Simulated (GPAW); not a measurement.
Here is a GPAW 26.7.0 calculation.

Contents of run.py:

```python
from ase.dft.bandgap import bandgap
from ase.io import read, write
from ase.units import GPa
from gpaw import GPAW, PW

atoms = read('HgS.xyz')

calc = GPAW(mode=PW(600),
            xc='LDA',
            kpts={'size': (8, 8, 8), 'gamma': True},
            occupations={'name': 'methfessel-paxton', 'order': 0, 'width': 0.02},
            nbands=18,
            convergence={'density': 1e-05, 'energy': 1e-05},
            maxiter=150,
            txt='gpaw.txt')
atoms.calc = calc
energy = atoms.get_potential_energy()
forces = atoms.get_forces()
stress = atoms.get_stress()
calc.write('gs.gpw')
write('result.traj', atoms)
print(f'Energy: {energy:.6f} eV')
print('Forces (eV/A):')
print(forces.round(4))
print('Stress (GPa):', (stress / GPa).round(3))
print('Fermi level:', round(calc.get_fermi_level(), 4), 'eV')
print(f'Gap: {bandgap(calc)[0]:.4f} eV, direct: {bandgap(calc, direct=True)[0]:.4f} eV')
```

The input HgS.xyz:

```xyz
2
Lattice="3.9467377100 0.0000000000 0.0000000000 1.9733688550 3.4179751189 0.0000000000 1.9733688550 1.1393250396 3.2224978460" Properties=species:S:1:pos:R:3 pbc="T T T"
Hg     0.0000000000      0.0000000000      0.0000000000
S      3.9467377100      2.2786500792      1.6112489230
```

Potentials or basis: the program's PAW data sets (release 1.2.1) made for this functional, pw.

The run is started by

```console
$ OMP_NUM_THREADS=1 python run.py
```

Task: Predict the pressure.

Result: -6.8 GPa.

Task: What does it give for the band gap on the k mesh?

Result: None (metal or under the smearing width).

Spin-orbit coupling is left out, which matters for the levels of Hg.

Timing: the LDA single point behind this (2 atoms in its input) took 12 s (wall time) on one thread of Arm Neoverse V2. The host was shared with other jobs.
